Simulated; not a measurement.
The system is BaN2.

```
Ba N
1.0
     3.58560   -2.19730    0.00000
     3.58560    2.19730    0.00000
    -1.85627    0.00000    6.99406
Ba N
2 4
Direct
  0.19840 0.80160 0.75000
  0.80160 0.19840 0.25000
  0.43400 0.14800 0.53200
  0.85200 0.56600 0.96800
  0.56600 0.85200 0.46800
  0.14800 0.43400 0.03200
```

```yaml
Program: an electronic-structure code
Task: single point
Functional: PBE
Potentials_or_basis: built-in PAW
Cutoff: "420 eV (not typed: the program's choice for these potentials)"
k_mesh: 7 × 7 × 4
Occupations: fermi-dirac, width 0.05 eV
Spin: no spin polarisation
```

On this cell: pressure 8.4 GPa; largest force 7.105 eV/Å; band gap on the k mesh none (metal or under the smearing width).

The same run follows on a disturbed copy (atoms moved at random, drawn with an rms of 0.05 Å):

```
Ba N
1.0
     3.58560   -2.19730    0.00000
     3.58560    2.19730    0.00000
    -1.85627    0.00000    6.99406
Ba N
2 4
Cartesian
  2.1453 1.3086 5.2822
  3.1216 -1.2988 1.7440
  1.1387 -0.6094 3.7309
  3.2907 -0.6149 6.7860
  4.2042 0.6213 3.2537
  2.0635 0.6714 0.2529
```

**Question.** What does the disturbed cell give?

**Answer.** The energy (extrapolated to zero smearing) moves by -35.7 meV/atom; pressure 6.2 GPa; largest force 7.487 eV/Å; band gap on the k mesh none (metal or under the smearing width).

Forces in eV/Å, atoms in the order of the input:
```
Ba   0.316 -0.047 -0.354
Ba   0.061  0.131  0.282
N    0.732  1.560  1.430
N   -3.292  5.754 -3.479
N   -0.892 -1.559 -1.326
N    3.073 -5.839  3.447
```

Stress tensor (GPa, compression positive):
```
 4.53 -2.52  2.37
-2.52 10.36 -2.53
 2.37 -2.53  3.72
```

Caveats: forces of over 1 eV/Å show positions far from the minimum, so gaps and moduli don't describe the material at rest (some runs).

Of two timed runs behind this (PBE single point; inputs of 6 atoms), the shorter took 4.4 s of wall time and the longer 12 s, on 2 threads of Arm Neoverse V2. Launch command: `dft run input.yaml --threads 2 --pin off --max-ram 5120MiB --backend cpu --events-out ev --progress --plain --runs-dir out`. The hosts were shared, so the times are rough. The program was a development build.
